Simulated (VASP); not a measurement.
The system is LiHg.

```xyz
2
Lattice="3.2870 0.0000 0.0000 0.0000 3.2870 0.0000 0.0000 0.0000 3.2870" Properties=species:S:1:pos:R:3 pbc="T T T"
Hg    1.6435    1.6435    1.6435
Li    0.0000    0.0000    0.0000
```

```yaml
Program: VASP 6.6.1
Task: relaxation of cell and atoms
Functional: LDA
Potentials_or_basis: VASP PAW LDA potentials, release 64 (Hg, Li_sv)
Cutoff: 600 eV
k_mesh: 8 × 8 × 8
Occupations: fermi-dirac, width 0.05 eV
Spin: no spin polarisation
```

At the start: pressure -2.7 GPa; volume 17.76 Å³/atom.

**Question.** Where does the relaxation end?

**Answer.** Over 3 steps the energy falls by 12.3 meV/atom and the volume is 16.46 Å³/atom (-7.3 %); space group Pm-3m (No. 221, to 0.05 Å).

Step by step:
| step | energy change (eV) | largest force (eV/Å) | pressure (GPa) | volume (Å³) |
| --- | --- | --- | --- | --- |
| 1 | 0.0000 | 0.0000 | -2.72 | 35.51 |
| 2 | -0.0199 | 0.0000 | -1.38 | 33.99 |
| 3 | -0.0246 | 0.0000 | 0.02 | 32.92 |

Final structure:
```yaml
crystal:
  lattice:
    - [3.20502, 0.00000, 0.00000]
    - [0.00000, 3.20502, 0.00000]
    - [0.00000, 0.00000, 3.20502]
  atoms:
    - { symbol: Hg, position: [0.50000, 0.50000, 0.50000] }
    - { symbol: Li, position: [0.00000, 0.00000, 0.00000] }
```

Caveat: the cutoff is under 1.25 times the usual one of these potentials, so pressure, stress and relaxed cells hold a basis-set (Pulay) error.

The LDA cell relaxation behind this (2 atoms in its input) took 84 s of wall time on one MPI rank of Intel Xeon Platinum 8375C (Ice Lake). Command: `mpirun -np 1 vasp_std > vasp.out`. The host was shared with other jobs.
